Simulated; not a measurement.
## MgCuAs: frozen-core PAW against all-electron methods

```
Mg Cu As
1.0
     3.96100    0.00000    0.00000
     0.00000    3.96100    0.00000
     0.00000    0.00000    6.23800
Mg Cu As
2 2 2
Direct
  0.50000 0.00000 0.25000
  0.00000 0.50000 0.75000
  0.00000 0.00000 0.00000
  0.50000 0.50000 0.00000
  0.50000 0.00000 0.66500
  0.00000 0.50000 0.33500
```

Atoms are numbered in the order listed.

The conventional cell has a = 3.961 Å, b = 3.961 Å, c = 6.238 Å, α = 90.00°, β = 90.00°, γ = 90.00°. Around Mg (atom 1) lie 4 Cu at 2.52 Å and 5 As at 2.59 to 2.85 Å. Cu (atom 3) has 4 Mg at 2.52 Å and 4 Cu at 2.80 Å and 4 As at 2.88 Å as nearest neighbours. Around As (atom 5) lie 5 Mg at 2.59 to 2.85 Å and 4 Cu at 2.88 Å.

The cell comes from COD entry 9008319, which wasn't checked; take it as a given geometry.

Methods: DFT, PBE, PAW with the program's default frozen-core files, scalar-relativistic; DFT, PBE, all-electron PAW with datasets made for the crystal, scalar-relativistic; DFT, PBE, all-electron LAPW, scalar-relativistic.

For PAW: a Γ-centred 8×8×5 k mesh, Fermi–Dirac smearing of 0.03 eV, cutoff 420 eV, no spin polarisation. The crystal-made all-electron datasets (AE datasets) take a cutoff of 220 eV at this cell. LAPW targets a basis error of 1 meV/atom. The runs share mesh, smearing and spin set-up. Plane-wave (PAW) pressures include the program's estimate of the Pulay term.

Stress and pressure are positive in compression.

Levels count from the Fermi level.

| quantity | PAW | AE datasets | LAPW |
| --- | --- | --- | --- |
| pressure (GPa) | 4.51 | 4.49 | 4.49 |
| stress xx (GPa) | 4.43 | 4.41 | 4.41 |
| stress zz (GPa) | 4.66 | 4.65 | 4.66 |
| force on Mg1, z (eV/Å) | 1.081 | 1.080 | 1.080 |
| force on As5, z (eV/Å) | 2.548 | 2.549 | 2.549 |
| highest filled level at Γ (eV) | -0.166 | -0.163 | -0.163 |
| lowest empty level at Γ (eV) | 0.590 | 0.590 | 0.590 |
| highest filled level at M (eV) | -0.422 | -0.422 | -0.422 |
| lowest empty level at M (eV) | 0.132 | 0.133 | 0.133 |
| highest filled level at Z (eV) | -1.217 | -1.217 | -1.217 |
| lowest empty level at Z (eV) | 0.936 | 0.935 | 0.935 |

PAW's pressure differs from the LAPW value by about 0.01 GPa or less.

Timing: 3 timed runs behind this (inputs of 6 atoms) took 18 to 32 s of wall time each, on 2 threads (processor not recorded). The program was a development build.
